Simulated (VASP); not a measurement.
Crystal: CoTe2.

```xyz
6
Lattice="5.3010 0.0000 0.0000 0.0000 6.2980 0.0000 0.0000 0.0000 3.8820" Properties=species:S:1:pos:R:3 pbc="T T T"
Co    0.0000    0.0000    0.0000
Co    2.6505    3.1490    1.9410
Te    1.1662    2.2673    0.0000
Te    1.4843    5.4163    1.9410
Te    4.1348    4.0307    0.0000
Te    3.8167    0.8817    1.9410
```

Base run:

```yaml
Program: VASP 6.6.1
Functional: PBEsol
Potentials_or_basis: VASP PAW PBE potentials, release 64 (Co, Te)
Cutoff: 520 eV
k_mesh: 4 × 4 × 6
Occupations: gaussian, width 0.05 eV
Spin: collinear spin, ferromagnetic start
Starting_moments: "[2.0, 2.0, 0.0, 0.0, 0.0, 0.0] μB"
Hubbard_terms: Co d U = 4 eV
```

Its results: band gap on the k mesh none (metal or under the smearing width); pressure 0.8 GPa; net moment 2.02 μB per cell; site moments Co +1.32; Te -0.10 μB; largest force 0.316 eV/Å.

Task: The run is repeated on the same cell with these changes: spin from collinear spin, ferromagnetic start to collinear spin, antiferromagnetic start; moments at the start from [2.0, 2.0, 0.0, 0.0, 0.0, 0.0] to [2.0, -2.0, 0.0, 0.0, 0.0, 0.0]. What comes out?

Result: Band gap on the k mesh none (metal or under the smearing width); pressure 0.8 GPa; net moment 0.00 μB per cell; site moments Co +1.31, -1.31; Te +0.03, -0.03 μB; largest force 0.362 eV/Å.

Caveats: the PAW data sets were made with another functional, which shifts forces and pressure a little; the U is typed as a test and isn't derived for this compound.

Of two timed runs behind this (PBEsol+U single point; inputs of 6 atoms), the shorter took 5.3 min of wall time and the longer 5.5 min, on one MPI rank of Intel Xeon Platinum 8259CL (Skylake/Cascade Lake). Launch command: `mpirun -np 1 vasp_std > vasp.out`. The hosts were shared with other jobs.
